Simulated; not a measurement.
## Sensitivity of the gradients in Cs₂WS₄ to the input

Cell: a Materials Project structure (computed, not necessarily an observed phase), atoms as given.

Space group Pnma (No. 62); a = 10.2241, b = 7.3281, c = 12.9699 Å.

| site | Wyckoff | site symmetry | x | y | z |
| --- | --- | --- | --- | --- | --- |
| Cs1 | 4c | .m. | 0.3446 | 0.2500 | 0.6039 |
| Cs5 | 4c | .m. | 0.0353 | 0.2500 | 0.3281 |
| W | 4c | .m. | 0.2535 | 0.2500 | 0.9236 |
| S13 | 8d | 1 | 0.8340 | 0.9933 | 0.1463 |
| S21 | 4c | .m. | 0.4659 | 0.2500 | 0.8962 |
| S25 | 4c | .m. | 0.2883 | 0.7500 | 0.5896 |

One atom of each set is listed.

Reference run. The numbers come from a DFT calculation (PBE, plane waves and PAW, scalar-relativistic, 420 eV cutoff, Γ-centred 3×4×3 k-points, Fermi–Dirac smearing 0.02 eV).

Task: The input is changed as follows: `basis.ecutwfc`: not typed → 250 eV; `scf.lower_state_search`: not typed → standard; `scf.convergence.dr2_threshold`: not typed → 1e-11. What happens to V_zz (10²¹ V/m²) and η?

Result: 

| site | V_zz reference | η reference | V_zz changed | η changed |
| --- | --- | --- | --- | --- |
| Cs1 | 1.11 | 0.81 | 1.13 | 0.83 |
| Cs5 | -3.98 | 0.10 | -4.00 | 0.10 |
| W | 1.32 | 0.85 | 1.27 | 0.94 |
| S13 | 0.31 | 0.68 | 0.37 | 0.65 |
| S21 | 0.62 | 0.28 | 0.70 | 0.25 |
| S25 | 0.76 | 0.21 | 0.84 | 0.19 |

The largest change of V_zz is on S25, from 0.76 to 0.84. In per cent, |V_zz| changes by 0 to +1 on Cs, -4 on W, +11 to +14 on S (all sites that start above 0.5). SCF iterations: 9 and 13. New warnings: cutoff below recommended. In the changed run the cutoff of 250 eV lies below the one recommended for these PAW files, so its values aren't converged ones.

On the reference run: The largest force is 0.3 eV/Å, so the atoms aren't at the calculated equilibrium and relaxing them would move these values. Without spin–orbit coupling the gradients at and beside W can be off by some per cent, at some sites by more.

Of two timed runs behind this (inputs of 28 atoms), the shorter took 53 s of wall time and the longer 99 s, on one thread of Intel Xeon 6975P-C (Granite Rapids). Launch command: `dft run input.yaml --threads 1 --pin off --max-ram 3072MiB --backend cpu --events-out ev --progress --plain --runs-dir out`. The hosts were shared with other jobs. The program was a development build.
